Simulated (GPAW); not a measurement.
Crystal: BaO.

```xyz
2
Lattice="0.0000 2.7500 2.7500 2.7500 0.0000 2.7500 2.7500 2.7500 0.0000" Properties=species:S:1:pos:R:3 pbc="T T T"
Ba    0.0000    0.0000    0.0000
O     2.7500    2.7500    2.7500
```

Base run:

```yaml
Program: GPAW 26.7.0
Functional: LDA
Potentials_or_basis: the program's PAW data sets (release 1.2.1) made for this functional
Cutoff: 600 eV
Basis: pw
k_mesh: 7 × 7 × 7
Occupations: fermi-dirac, width 0.05 eV
Spin: no spin polarisation
```

Its results: band gap on the k mesh 1.93 eV, indirect (least direct gap 2.11 eV); pressure -3.9 GPa.

**Question.** The run is repeated on the same cell with these changes: functional from LDA to PBE; potentials or basis from the program's PAW data sets (release 1.2.1) made for this functional to GPAW PAW data sets (gpaw-data 1.2.1). What comes out?

**Answer.** Band gap on the k mesh 2.06 eV, indirect (least direct gap 2.24 eV); pressure 2.1 GPa.

Caveats: the cutoff is short for stress and forces, so pressures can be off by a GPa or more; spin-orbit coupling is left out, which moves the levels of the heavy elements; an odd mesh through Γ misses points on the zone boundary, where band edges often lie.

Wall-clock times with 2 atoms in the input: LDA single point, 9.7 s on one thread of Arm Neoverse V2; PBE single point, 13 s on one thread of AMD EPYC 7R43 (Zen 3). Each time covers all that its run computed. The hosts were shared, so the times are rough.
